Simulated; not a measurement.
CH3OH on the (100) surface of Si$_{3}$N$_{4}$, space group P6_3/m (No. 176), its top face closed with F (H on the anions), its bottom face closed with F (H on the anions) (top face towards +c; held atoms: 1, 2, 3, 4, 5, 6, 7, 8, 9, 10, 11, 12, 13, 14), one molecule per 44.4 Å². Starting structure (heteroatom down, lowest atom H over a hollow over H site; the molecule's atoms stand last):

```
CELL_PARAMETERS angstrom
5.82274 0.00000 0.00000
0.00000 7.61868 0.00000
0.00000 0.00000 28.55422
ATOMIC_POSITIONS crystal
Si 0.12554 0.47095 0.33659
Si 0.62554 0.47095 0.33659
N 0.37554 0.00000 0.35344
N 0.87554 0.00000 0.35344
N 0.37554 0.36491 0.35422
N 0.87554 0.36491 0.35422
N 0.12554 0.67991 0.36113
N 0.62554 0.67991 0.36113
Si 0.37554 0.79014 0.37681
Si 0.87554 0.79014 0.37681
Si 0.37554 0.18080 0.39024
Si 0.87554 0.18080 0.39024
N 0.12554 0.18500 0.42355
N 0.62554 0.18500 0.42355
N 0.37554 0.81457 0.43724
N 0.87554 0.81457 0.43724
Si 0.12554 0.82361 0.47076
Si 0.62554 0.82361 0.47076
Si 0.12554 0.21542 0.48407
Si 0.62554 0.21542 0.48407
N 0.37554 0.32663 0.50016
N 0.87554 0.32663 0.50016
N 0.12554 0.64245 0.50828
N 0.62554 0.64245 0.50828
N 0.12554 0.00617 0.50582
N 0.62554 0.00617 0.50582
Si 0.37554 0.53508 0.52376
Si 0.87554 0.53508 0.52376
F 0.12554 0.48923 0.28073
F 0.62554 0.48923 0.28073
H 0.37554 0.01870 0.31830
H 0.87554 0.01870 0.31830
H 0.12554 0.98679 0.54100
H 0.62554 0.98679 0.54100
F 0.37554 0.51389 0.57966
F 0.87554 0.51389 0.57966
C 0.99516 0.10583 0.67032
O 0.01715 0.08576 0.62185
H 0.92524 0.98374 0.68617
H 0.87511 0.21546 0.67770
H 0.16472 0.13694 0.68617
H 0.12554 0.98679 0.61714
```

Theory: DFT PBE+D3(BJ), scalar-relativistic, plane waves, PAW. Settings: cutoff 420 eV, Γ-centred mesh 3×2×1 on the computed 42-atom cell, Gaussian smearing of 0.05 eV; no spin polarisation. The cell repeats along c with a dipole correction in the vacuum.

E_ads is per molecule, from the clean relaxed slab and the free relaxed molecule; negative means bound; no zero-point or thermal terms, forces under 0.04 eV/Å, and the free molecule is spin-polarised where open-shell. Heights count from the highest slab atom.

(1) How strongly does it adsorb?

(2) Does the molecule survive, and how close does it come to the surface?

(3) How does the dipole along +c change?

Each end is the local minimum that its start leads to.

## Answers

(1) -0.60 eV.

(2) It stays whole. Its lowest atom lies 0.48 Å over the highest slab atom; shortest contacts O–H 2.03 Å.

(3) The dipole changes by +0.288 e·Å a cell.

Wall times, where recorded: PBE+D3(BJ) cell relaxation (14 atoms), 19 s; PBE+D3(BJ) single point (3 runs, 6 to 42 atoms), 6 to 38 s each; PBE+D3(BJ) relaxation (4 runs, 6 to 42 atoms), 30 s to 25 min each. They ran on 4 threads of various Arm Neoverse and Intel Xeon processors. Launch command of the longest: `dft run input.yaml --threads 4 --pin off --max-ram 10240MiB --backend cpu --events-out ev --progress --plain --runs-dir out`. This isn't a like-for-like benchmark. The hosts were shared with other jobs. The program was a development build.
